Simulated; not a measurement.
**What a change of settings does to a run on ScCu**

The cell is COD entry 1523972, as deposited and not checked against the literature; nothing was relaxed.

First run: DFT, LDA, all-electron LAPW, scalar-relativistic.

Command: `dft run input.yaml --threads 1 --pin off --max-ram 2048MiB --backend cpu --events-out ev --progress --plain --runs-dir out` The run took 15 s on 1 thread of Arm Neoverse V2, with other jobs on the host, peak memory 0.34 GiB.

```yaml
crystal:
  lattice:
    - [3.256, 0.0, 0.0]
    - [0.0, 3.256, 0.0]
    - [0.0, 0.0, 3.256]
  atoms:
    - { symbol: Sc, position: [0.5, 0.5, 0.5] }
    - { symbol: Cu, position: [0.0, 0.0, 0.0] }
kpoints:
  mp_grid: { grid: [11, 11, 11] }
  band_path:
    path:
      - [0.0, 0.0, 0.0]
      - [0.0, 0.5, 0.0]
      - [0.5, 0.5, 0.0]
      - [0.0, 0.0, 0.0]
      - [0.5, 0.5, 0.5]
      - [0.0, 0.5, 0.0]
      - [0.5, 0.5, 0.5]
      - [0.5, 0.5, 0.0]
    npoints: 5
scf:
  occupations: { method: fermi_dirac, width: 0.05 }
hamiltonian:
  xc: lda
  pseudopotentials: { kind: all_electron, lapw: { basis_error: 0.0005 } }
output:
  forces: true
  stress: true
  eigenvalues: true
```

Result: converged; pressure -7.60 GPa; no gap on the k mesh; 11 SCF iterations.

The input is then changed:

```diff
@@ -22,6 +22,7 @@
 scf:
   occupations: { method: fermi_dirac, width: 0.05 }
+  algorithm: density_mixing
 hamiltonian:
-  xc: lda
+  xc: r2scan
   pseudopotentials: { kind: all_electron, lapw: { basis_error: 0.0005 } }
 output:
```

Q: Predict the outcome of the changed run.

A: It converged; pressure -1.71 GPa; no gap on the k mesh; 10 SCF iterations.
